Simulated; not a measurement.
# LaSc3B4O12: a ladder of calculations

Cell of run 1: a structure deposited in the COD, taken as it stands.

Space group R32:H (No. 155); a = 9.8190, c = 7.9870 Å, γ = 120.00°.

```csv
site,Wyckoff,site symmetry,x,y,z
La,3a,32,0.0000,0.0000,0.0000
Sc,9d,.2,0.1179,0.3333,0.3333
B5,9e,.2,0.0000,0.5487,0.5000
B8,3b,32,0.0000,0.0000,0.5000
O9,9e,.2,0.0000,0.4120,0.5000
O12,9e,.2,0.1399,0.1399,0.5000
O15,18f,1,0.1406,0.6863,0.4818
```

One atom of each set is listed; the run and its k-mesh use a cell of 20 atoms with edges of 6.26, 6.26, 6.26 Å.

Relaxed positions (PBE, cell held):

La (0.0000, 0.0000, 0.0000)
Sc (0.1596, 0.3333, 0.3333)
B5 (0.0000, 0.5153, 0.5000)
B8 (0.0000, 0.0000, 0.5000)
O9 (0.0000, 0.3739, 0.5000)
O12 (0.1416, 0.1416, 0.5000)
O15 (0.1378, 0.6574, 0.4866)

All runs are DFT with the program (plane waves and PAW, scalar-relativistic unless spin–orbit coupling is named, Γ-centred meshes, Fermi–Dirac smearing where given) in this cell.

Run 1: PBE, atoms as given; 420 eV, 4×4×4 k-points, smearing 0.02 eV.
Run 2: PBE, atoms relaxed; 420 eV, 4×4×4 k-points, smearing 0.02 eV.
Run 3: r2SCAN, at the relaxed atoms; 500 eV, 4×4×4 k-points, smearing 0.02 eV.

| run | La V_zz (η) | Sc V_zz (η) | O9 V_zz (η) | O12 V_zz (η) | O15 V_zz (η) |
| --- | --- | --- | --- | --- | --- |
| 1 | -10.16 (0.00) | 9.01 (0.09) | -5.44 (0.90) | -3.94 (0.10) | -6.22 (0.94) |

The results of the other runs, out of order. V_zz in 10²¹ V/m²; 5 of the 7 sets of like atoms are followed.

| result | La V_zz (η) | Sc V_zz (η) | O9 V_zz (η) | O12 V_zz (η) | O15 V_zz (η) |
| --- | --- | --- | --- | --- | --- |
| A | -16.93 (0.00) | -3.86 (0.69) | 5.79 (0.76) | -5.53 (0.84) | 6.06 (0.91) |
| B | -17.45 (0.00) | -3.89 (0.71) | 5.97 (0.73) | -5.58 (0.88) | 6.26 (0.87) |

(1) Which result belongs to which run?

Answers

(1) A is run 2, B is run 3. Taken one at a time, the positions of the atoms (as given or relaxed) move the tensors on these sites by up to 6.78 (largest principal value of the change, on La), the functional (r2SCAN with its higher cutoff) by 0.52 (La). On some sites the largest principal value moves to another axis from run to run, and the sign of V_zz can flip with it. On O15 η is near 1, so the change of sign is little more than a relabelling of axes. On O12 V_xx and V_yy change places between runs (or their axes turn by over 50°), so η hides a larger change.

Without spin–orbit coupling (the program notes it for La) the gradients can shift by some per cent, and by up to a factor of two, as the program warns. In runs 1, 3 the atoms aren't at the calculated equilibrium (largest force 3.0, 0.29 eV/Å). The cell isn't the equilibrium one in run 2 (calculated pressure 2 GPa, with larger principal stresses), and the entry's cell may itself be off.

Time and hardware: 3 timed runs behind this (inputs of 20 atoms) took 50 s to 3 min of wall time each, on one thread of Arm Neoverse V1. Launch command: `dft run input.yaml --threads 1 --pin off --max-ram 3072MiB --backend cpu --events-out ev --progress --plain --runs-dir out`. The hosts were shared with other jobs. The program was a development build.
